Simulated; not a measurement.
# Computed properties of ZnSe

```xyz
4
Lattice="3.9800 0.0000 0.0000 -1.9900 3.4468 0.0000 0.0000 0.0000 6.5300" Properties=species:S:1:pos:R:3 pbc="T T T"
Zn    0.0000    2.2979    0.0000
Zn    1.9900    1.1489    3.2650
Se    0.0000    2.2979    2.5141
Se    1.9900    1.1489    5.7791
```

Atoms are numbered in the order listed.

Conventional cell: a = 3.980 Å, b = 3.980 Å, c = 6.530 Å, α = 90.00°, β = 90.00°, γ = 120.00°. Zn (atom 1) has 4 Se at 2.42 to 2.51 Å as nearest neighbours. Se (atom 3) is surrounded by 4 Zn at 2.42 to 2.51 Å.

The cell is COD entry 9008879, as deposited and not checked against the literature; nothing was relaxed.

All numbers below come from DFT, PBE, all-electron LAPW, scalar-relativistic.

The runs use a Γ-centred 9×9×5 k mesh, Fermi–Dirac smearing of 0.01 eV, basis error target 0.5 meV/atom, no spin polarisation.

```
Pressure at this cell                                                                                                  : 3.45 GPa
Band gap                                                                                                               : 1.43 eV, direct at Γ
Stress xx, yy, zz (compression positive)                                                                               : 4.19, 4.19, 1.97 GPa
Largest force                                                                                                          : 0.358 eV/Å on Se3
Löwdin charges (with 0.43 e of the cell spilling out of the atomic basis, so their sizes and signs hang on that basis) : Zn1 1.23, Se3 -1.02 e
Volume per atom                                                                                                        : 22.39 Å³
```

Timing: the run behind this (4 atoms in its input) needed 2.4 min (wall time) on one thread (processor not recorded). The program was a development build.
